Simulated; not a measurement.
# How much does the functional matter for the cell of LaAlGe?

The starting cell is an entry of the Crystallography Open Database (1991):

```
CELL_PARAMETERS angstrom
-2.16800 2.16800 7.41400
2.16800 -2.16800 7.41400
2.16800 2.16800 -7.41400
ATOMIC_POSITIONS crystal
La 0.00000 0.00000 0.00000
La 0.75000 0.25000 0.50000
Al 0.58230 0.58230 0.00000
Al 0.33230 0.83230 0.50000
Ge 0.41600 0.41600 0.00000
Ge 0.16600 0.66600 0.50000
```

Atoms and cell were relaxed at zero pressure with plane-wave PAW DFT (one set of PAW datasets, made under PBE, for all functionals; 420 eV, r2SCAN 500 eV; 8×8×8 Γ-centred mesh, fermi-dirac occupations of width 0.100 eV; no spin polarisation, no spin-orbit coupling, no dispersion correction), keeping the symmetry (I4_1md, No. 109).

Problem. How do the functionals compare with each other and with the entry?

Solution. The relaxed conventional cells:

| functional | a (Å) | c (Å) | volume (Å³/atom) | formation energy (eV/atom) |
| --- | --- | --- | --- | --- |
| LDA | 4.277 | 14.616 | 22.29 | -0.745 |
| PBEsol | 4.312 | 14.743 | 22.84 | -0.737 |
| PBE | 4.378 | 14.859 | 23.73 | -0.712 |
| r2SCAN | 4.381 | 14.753 | 23.59 | -0.801 |
| the entry | 4.336 | 14.828 | 23.23 | – |

LDA gives the smallest volume and PBE the largest, 6.5 % more, the usual order, since LDA overbinds and PBE's gradient terms loosen the lattice. Against the entry's volume: LDA -4.1 %, PBEsol -1.7 %, PBE +2.1 %, r2SCAN +1.6 %; r2SCAN and PBEsol come about as near. The formation energies span 0.09 eV an atom, lowest under r2SCAN.

Caveats: each relaxation keeps the start's symmetry, so a distorted cell may lie lower; computed cells are at 0 K with fixed nuclei, while the entry holds thermal expansion, often some tenths of a per cent in volume and more in soft crystals; formation energies are at zero smearing against the elements' usual phases under the same functional, gases as free molecules, uncorrected.

Time and hardware: 5 timed runs behind this (inputs of 6 atoms) took 84 s to 4.4 min of wall time each (median 1.7 min), on 2 threads of Intel Xeon Platinum 8259CL (Skylake/Cascade Lake). Launch command: `dft run input.yaml --threads 2 --pin off --max-ram 5632MiB --backend cpu --events-out ev --progress --plain --runs-dir out`. The hosts were shared with other jobs. The program was a development build.
